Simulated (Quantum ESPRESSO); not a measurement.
Crystal: CrN.

```
Cr N
1.0
     0.00000    2.19986    2.19986
     2.19986    0.00000    2.19986
     2.19986    2.19986    0.00000
Cr N
1 1
Direct
  0.75000 0.75000 0.75000
  0.00000 0.00000 0.00000
```

The cell comes from a database or a generator and needn't be the stable form of this composition.

| Property | Result |
| --- | --- |
| Program | Quantum ESPRESSO 7.5 |
| Task | single point |
| Functional | PBEsol |
| Potentials or basis | GBRV 1.5 PBEsol |
| Cutoff | 612 eV |
| Density cutoff | 4898 eV |
| k mesh | 10 × 10 × 10 |
| Occupations | fermi-dirac, width 0.05 eV |
| Spin | collinear spin, ferromagnetic start |
| Starting moments | [3.0, 0.0] μB |

On this cell: pressure -9.2 GPa; largest force zero by symmetry; net moment 1.90 μB per cell; site moments Cr +1.59; N -0.10 μB; band gap on the k mesh none (metal or under the smearing width).

The same run follows on a disturbed copy (atoms moved at random, drawn with an rms of 0.05 Å):

```
CELL_PARAMETERS angstrom
0.00000 2.19986 2.19986
2.19986 0.00000 2.19986
2.19986 2.19986 0.00000
ATOMIC_POSITIONS crystal
Cr 0.75824 0.76717 0.73893
N 0.00594 0.99007 0.00787
```

Problem. What changes?

Solution. The energy (extrapolated to zero smearing) moves by +16.1 meV/atom; pressure -8.8 GPa; largest force 0.844 eV/Å; net moment 1.86 μB per cell; site moments Cr +1.54; N -0.10 μB; band gap on the k mesh none (metal or under the smearing width).

Forces in eV/Å, atoms in the order of the input:
```
Cr  -0.131  0.399 -0.732
N    0.131 -0.399  0.732
```

Stress tensor (GPa, compression positive):
```
-8.60  4.33 -2.28
 4.33 -8.77  0.72
-2.28  0.72 -9.10
```

Caveats: a cell with one magnetic atom can't hold antiferromagnetic order, which such compounds often take.

Of two timed runs behind this (PBEsol single point; inputs of 2 atoms), the shorter took 20 s of wall time and the longer 1.8 min, on 2 MPI ranks of Intel Xeon Platinum 8259CL (Skylake/Cascade Lake). Launch command of the longer: `OMP_NUM_THREADS=1 mpirun -n 2 pw.x -nk 2 -in pw.in > pw.out`. The hosts were shared with other jobs, which can slow a run.
